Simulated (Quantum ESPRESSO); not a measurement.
**ThTe in Quantum ESPRESSO: convergence with k mesh**

Input of the first run (k mesh 1 × 1 × 1); the others differ in this setting and in those tied to it:

The input pw.in:

```
&CONTROL
  calculation = 'scf'
  prefix = 'pwscf'
  outdir = './tmp'
  pseudo_dir = './pseudo'
  tprnfor = .true.
  tstress = .true.
  disk_io = 'nowf'
/
&SYSTEM
  ibrav = 0
  nat = 2
  ntyp = 2
  ecutwfc = 82
  nbnd = 27
  occupations = 'smearing'
  smearing = 'mv'
  degauss = 0.00367493
/
&ELECTRONS
  conv_thr = 4d-10
  electron_maxstep = 120
  mixing_beta = 0.5
/
ATOMIC_SPECIES
Th   232.0377 Th.upf
Te   127.6000 Te.upf
CELL_PARAMETERS angstrom
   3.8380000000    0.0000000000    0.0000000000
   0.0000000000    3.8380000000    0.0000000000
   0.0000000000    0.0000000000    3.8380000000
ATOMIC_POSITIONS crystal
Th     0.4936690000    0.5031530000    0.4971660000
Te    -0.0071300000    0.0068210000    0.0122140000
K_POINTS automatic
1 1 1 0 0 0
```

Potentials or basis: unnamed-code NC SR PBE actinides with PseudoDojo.

Run with:

```bash
$ OMP_NUM_THREADS=1 mpirun -n 2 pw.x -in pw.in > pw.out
```

The cell isn't the ideal one: atoms moved at random, drawn with an rms of 0.05 Å.

Hardware: 2 MPI ranks on Arm Neoverse V1, with other jobs on the host.

Question: The values tried are 1 × 1 × 1, 2 × 2 × 2, 3 × 3 × 3, 4 × 4 × 4, 5 × 5 × 5, 6 × 6 × 6, 7 × 7 × 7, loosest first. From which on does the largest force stay within 0.005 eV/Å of the tightest run that finished?

Answer: From 6 × 6 × 6 on.

```
   k mesh  energy less the tightest run, at zero smearing (meV/atom)  pressure (GPa)  largest force (eV/Å)  SCF cycles  CPU time (s)
1 × 1 × 1                                                    4124.98           24.67                 4.168          35            11
2 × 2 × 2                                                    -230.31           -0.56                 0.193           9            23
3 × 3 × 3                                                     112.09            2.97                 0.273           9            38
4 × 4 × 4                                                      89.75            2.42                 0.259           8            83
5 × 5 × 5                                                      20.38            1.44                 0.230           9           160
6 × 6 × 6                                                     -31.61            0.96                 0.255           9           290
7 × 7 × 7                                                       0.00            1.42                 0.259           9           460
```

Not settled before the last step: the energy (to 1 meV/atom), the pressure (to 0.1 GPa). Meshes of other sizes hit other points, so gaps and Fermi surfaces needn't settle smoothly. The tightest run that finished is the yardstick and may itself not be fully converged.

Caveat, for the tightest run too: spin-orbit coupling is left out, which moves the levels of the heavy elements.

Quantum ESPRESSO was version 7.5.
